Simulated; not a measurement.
One run on GdNi (Cmcm): U = 3 eV on Gd f

Theory: DFT, PBE+U, PAW with the program's default frozen-core files, scalar-relativistic.

Command: `dft run input.yaml --threads 2 --pin off --max-ram 6144MiB --backend cpu --events-out ev --progress --plain --runs-dir out`

```yaml
crystal:
  lattice:
    - [1.889, -5.1825, 0.0]
    - [1.889, 5.1825, 0.0]
    - [0.0, 0.0, 4.221]
  atoms:
    - { symbol: Gd, position: [0.86, 0.14, 0.25], spin: 7.0 }
    - { symbol: Gd, position: [0.14, 0.86, 0.75], spin: 7.0 }
    - { symbol: Ni, position: [0.572, 0.428, 0.25], spin: 1.5 }
    - { symbol: Ni, position: [0.428, 0.572, 0.75], spin: 1.5 }
magnetization:
  spin_polarized: true
kpoints:
  mp_grid: { grid: [7, 7, 6] }
scf:
  occupations: { method: fermi_dirac, width: 0.05 }
hamiltonian:
  xc: pbe
  pseudopotentials: { kind: paw }
  hubbard: { sites: [{ species: Gd, l: f, u_eff: 3 }] }
output:
  forces: true
  stress: true
  eigenvalues: true
  hubbard: { sites: [{ species: Gd, l: f }, { species: Ni, l: d }] }
  populations: true
  write_density: true
  write_potential: true
  elf: true
  volumetric_format: npy
```

Output:

```
Gd: projections on atomic orbitals take those of the free atom [Kr 4d10] 4f7 5s2 5p6 5d1 6s2, of charge +0.00 (hamiltonian.pseudopotentials.projection_atoms); the dataset's partial waves leave at most 2.5e-4 of an orbital's norm unspanned inside its sphere
Ni: projections on atomic orbitals take those of the free atom [Ne] 3s2 3p6 3d8 4s2, of charge +0.00 (hamiltonian.pseudopotentials.projection_atoms); the dataset's partial waves leave at most 1.6e-6 of an orbital's norm unspanned inside its sphere
Engine: dft
Pseudopotentials: kind: paw
Pseudopotential: Gd, paw, valence charge 18, recommended cutoff 420 eV (normal), Gd.paw
Pseudopotential: Ni, paw, valence charge 18, recommended cutoff 420 eV (normal), Ni.paw
Functional definition: PBE
  parameter kappa = 0.804
  parameter beta = 0.06672455060314922
  exchange = pbe_x(kappa = kappa, mu = beta*pi^2/3)
  correlation = pbe_c(beta = beta)
Crystal: 4 atoms, lattice volume = 82.645 Å³
Basis set: ecut = 420 eV, 1637 PW (Γ), exchange–correlation on 80×80×60 points (8 copies of the dense FFT grid, shifted against one another)
Bands: 54, of which v1, the nominal top of the filled ones, is band 36 counted from 1 (35 counted from 0)
Symmetry: 8 space group operations
Space group: Cmcm (ITA 63), of the structure as read, at distance tolerance 4.4e-5 Å
Magnetic group: BNS 63.457 (UNI 555), of the structure as read, at distance tolerance 4.4e-5 Å
k-points: 64 of 294
Non-local potential: Gd, projectors of the file, l = 0: 3, l = 1: 2, l = 2: 2, l = 3: 3
Non-local potential: Ni, projectors of the file, l = 0: 3, l = 1: 2, l = 2: 3, l = 3: 1
PAW form: soft (Blöchl's): semilocal exchange-correlation on the pseudo side does not see the compensation charge
PAW one-centre angular grid: Gd, 590 points (default); XC on 64 Gauss nodes
PAW one-centre angular grid: Ni, 590 points (default); XC on 64 Gauss nodes
[...]
Occupation matrices written to <dir>
--- Löwdin populations: 4 sites ---
  site symbol       q [e]    m [muB]
     0     Gd     18.0630     7.3904
     1     Gd     18.0630     7.3904
     2     Ni     17.7676    -0.1169
     3     Ni     17.7676    -0.1169
  spilling = 0.004706 (of n_electrons = 72.000000)
--- Occupation matrices: 4 shells (run DFT+U table (all-electron-ortho-atomic); ε = 7.18e-5) ---
  Gd0 f_4F: site group C2v (mm2)
  Gd0 f_4F up     Tr n = 6.9952  λ = 0.999 0.999 0.999 0.999 0.999 0.999 1.000  [xz2 0.68 B1(1.00) | 5× yz2 0.20 A1(0.40) | z3 0.98 B2(1.00)]
  Gd0 f_4F dn     Tr n = 0.0431  λ = 0.004 0.005 0.005 0.006 0.007 0.008 0.008  [yz2 0.58 A1(1.00) | x(x2-3y2) 0.58 B1(1.00) | z3 0.89 B2(1.00) | xyz 1.00 A2(1.00) | y(3x2-y2) 0.58 A1(1.00) | xz2 0.58 B1(1.00) | z(x2-y2) 0.89 B2(1.00)]
  Gd1 f_4F: site group C2v (mm2)
  Gd1 f_4F up     Tr n = 6.9952  λ = 0.999 0.999 0.999 0.999 0.999 0.999 1.000  [xz2 0.68 B1(1.00) | 5× yz2 0.20 A1(0.40) | z3 0.98 B2(1.00)]
  Gd1 f_4F dn     Tr n = 0.0431  λ = 0.004 0.005 0.005 0.006 0.007 0.008 0.008  [yz2 0.58 A1(1.00) | x(x2-3y2) 0.58 B1(1.00) | z3 0.89 B2(1.00) | xyz 1.00 A2(1.00) | y(3x2-y2) 0.58 A1(1.00) | xz2 0.58 B1(1.00) | z(x2-y2) 0.89 B2(1.00)]
  Ni2 d_3D: site group C2v (mm2)
  Ni2 d_3D up     Tr n = 4.3833  λ = 0.843 0.853 0.890 0.894 0.904  [yz 1.00 B2(1.00) | x2-y2 0.58 A1(1.00) | z2 0.58 A1(1.00) | xy 1.00 B1(1.00) | xz 1.00 A2(1.00)]
  Ni2 d_3D dn     Tr n = 4.4975  λ = 0.876 0.879 0.909 0.913 0.921  [yz 1.00 B2(1.00) | x2-y2 0.51 A1(1.00) | xy 1.00 B1(1.00) | z2 0.51 A1(1.00) | xz 1.00 A2(1.00)]
  Ni3 d_3D: site group C2v (mm2)
  Ni3 d_3D up     Tr n = 4.3833  λ = 0.843 0.853 0.890 0.894 0.904  [yz 1.00 B2(1.00) | x2-y2 0.58 A1(1.00) | z2 0.58 A1(1.00) | xy 1.00 B1(1.00) | xz 1.00 A2(1.00)]
  Ni3 d_3D dn     Tr n = 4.4975  λ = 0.876 0.879 0.909 0.913 0.921  [yz 1.00 B2(1.00) | x2-y2 0.51 A1(1.00) | xy 1.00 B1(1.00) | z2 0.51 A1(1.00) | xz 1.00 A2(1.00)]
  Tr n, λ and their labels are of the run-group-symmetrised matrices; stabiliser: 8 of 16 elements of G0×{1,Θ} (closed), max defect 1.3e-15 at τ = 1.5e-5
```

populations.tsv:

```
# site	symbol	l	j	q_up	q_dn
# orbitals = lowdin
# n_electrons = 72.000000
# spilling = 0.004706
# projection_atom_Gd: [Kr 4d10] 4f7 5s2 5p6 5d1 6s2
# projection_atom_Ni: [Ne] 3s2 3p6 3d8 4s2
0	Gd	0_5S	-	0.983183	0.985347
0	Gd	0_6S	-	0.408071	0.367599
0	Gd	1_5P	-	2.989048	2.978424
0	Gd	2_5D	-	1.349925	0.957934
0	Gd	3_4F	-	6.996487	0.047000
1	Gd	0_5S	-	0.983183	0.985347
1	Gd	0_6S	-	0.408071	0.367599
1	Gd	1_5P	-	2.989048	2.978424
1	Gd	2_5D	-	1.349925	0.957934
1	Gd	3_4F	-	6.996487	0.047000
2	Ni	0_3S	-	0.994709	0.994426
2	Ni	0_4S	-	0.426544	0.434209
2	Ni	1_3P	-	2.996475	2.995397
2	Ni	2_3D	-	4.407629	4.518192
3	Ni	0_3S	-	0.994709	0.994426
3	Ni	0_4S	-	0.426544	0.434209
3	Ni	1_3P	-	2.996475	2.995397
3	Ni	2_3D	-	4.407629	4.518192
```

Site moments (μB): Gd1 7.09, Gd2 7.09, Ni3 -0.10, Ni4 -0.10. Cell moment 14.59 μB.

The magnetic group in the log treats spin as a scalar label, without spin–orbit coupling.

Spin–orbit coupling is left out although heavy atoms are present. With open f shells a run can end in a state that isn't the lowest. These are results for the start and cell typed. The real compound can order otherwise, in a larger cell, or not at all, since semilocal functionals without spin fluctuations often overstate magnetism; near a collapse of the moment, mesh and smearing move it by tens of per cent.

It took 68 s on 2 threads of Arm Neoverse V1 (shared host), peak memory 0.79 GiB.
